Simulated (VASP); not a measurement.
# Equation of state in VASP: time against plane-wave cutoff (eV)

VASP 6.6.1. In each row only this setting changes. Both runs of a row used the same kind of processor and as many cores (1 or 2 or 4) on a shared host; rows can differ in both.

| Material | Functional | Atoms | Plane-wave cutoff (eV), loosest | Time (s) | Plane-wave cutoff (eV), tightest | Time (s) | Ratio |
|---|---|---|---|---|---|---|---|
| BAs (F-43m) | PBEsol | 2 | 260 | 12 | 670 | 33 | 2.6 |
| NaI (Fm-3m) | PBE | 2 | 210 | 12 | 650 | 41 | 3.4 |
| Sc (P6_3/mmc) | revPBE | 2 | 180 | 12 | 590 | 65 | 5.3 |
| SiC (P6_3mc) | LDA | 4 | 320 | 20 | 840 | 70 | 3.5 |
| CaSe (Fm-3m) | PBE | 2 | 210 | 26 | 700 | 92 | 3.6 |
| FeCo (Pm-3m) | PBE+TS | 2 | 220 | 41 | 710 | 99 | 2.4 |
| CsPbBr₃ (Pm-3m) | LDA | 5 | 190 | 24 | 620 | 100 | 4.1 |
| PbTe (Fm-3m) | PBE | 2 | 190 | 29 | 620 | 157 | 5.4 |
| Mo (Im-3m) | optB86b-vdW | 1 | 200 | 48 | 640 | 196 | 4.1 |

The tightest run takes 2.4 to 5.4 times as long as the loosest, 3.6 times in the median. These times include fixed costs, such as the start and steps that the setting doesn't touch.

Hardware used for the timed run behind this: one MPI rank of AMD EPYC 9R45 (Zen 5). The machine was shared with other jobs.
